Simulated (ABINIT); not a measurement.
Crystal: BW.

```xyz
4
Lattice="1.5809 -4.2411 0.0000 1.5809 4.2411 0.0000 0.0000 0.0000 3.0951" Properties=species:S:1:pos:R:3 pbc="T T T"
W     1.5809    3.0145    0.7738
W     1.5809   -3.0145    2.3213
B     1.5809    0.5176    0.7738
B     1.5809   -0.5176    2.3213
```

The cell comes from a database or a generator and needn't be the stable form of this composition.

- Program: ABINIT 10.8.3 (patched build)
- Task: relaxation of cell and atoms
- Functional: LDA
- Potentials or basis: JTH PAW LDA v2.0
- Cutoff: 435 eV
- k mesh: 9 × 9 × 9
- Occupations: fermi-dirac, width 0.05 eV
- Spin: no spin polarisation

At the start: pressure -9.6 GPa; volume 10.38 Å³/atom.

Question: How do energy, volume and symmetry change on relaxing?

Answer: Over 8 steps the energy falls by 8.7 meV/atom and the volume is 10.10 Å³/atom (-2.7 %); space group Cmcm (No. 63, to 0.05 Å).

The path:
```
step  energy change (eV)  largest force (eV/Å)  pressure (GPa)  volume (Å³)
   1              0.0000                0.0248           -9.65        41.50
   2             -0.0342                0.0715            0.92        40.29
   3             -0.0345                0.0416           -0.03        40.39
   4             -0.0346                0.0244           -0.07        40.39
   5             -0.0346                0.0084           -0.02        40.39
   6             -0.0346                0.0073            0.00        40.38
   7             -0.0346                0.0026            0.02        40.38
   8             -0.0346                0.0012            0.01        40.38
```

Final structure:
```yaml
crystal:
  lattice:
    - [1.56607, -4.20751, 0.00000]
    - [1.56607, 4.20751, 0.00000]
    - [0.00000, 0.00000, 3.06429]
  atoms:
    - { symbol: W, position: [0.14483, 0.85517, 0.25000] }
    - { symbol: W, position: [0.85517, 0.14483, 0.75000] }
    - { symbol: B, position: [0.43909, 0.56091, 0.25000] }
    - { symbol: B, position: [0.56091, 0.43909, 0.75000] }
```

The LDA cell relaxation behind this (4 atoms in its input) took 7.1 min on one thread of Intel Xeon 6975P-C (Granite Rapids). Command: `abinit run.abi > log 2>&1`. The host was shared, so the time is rough.
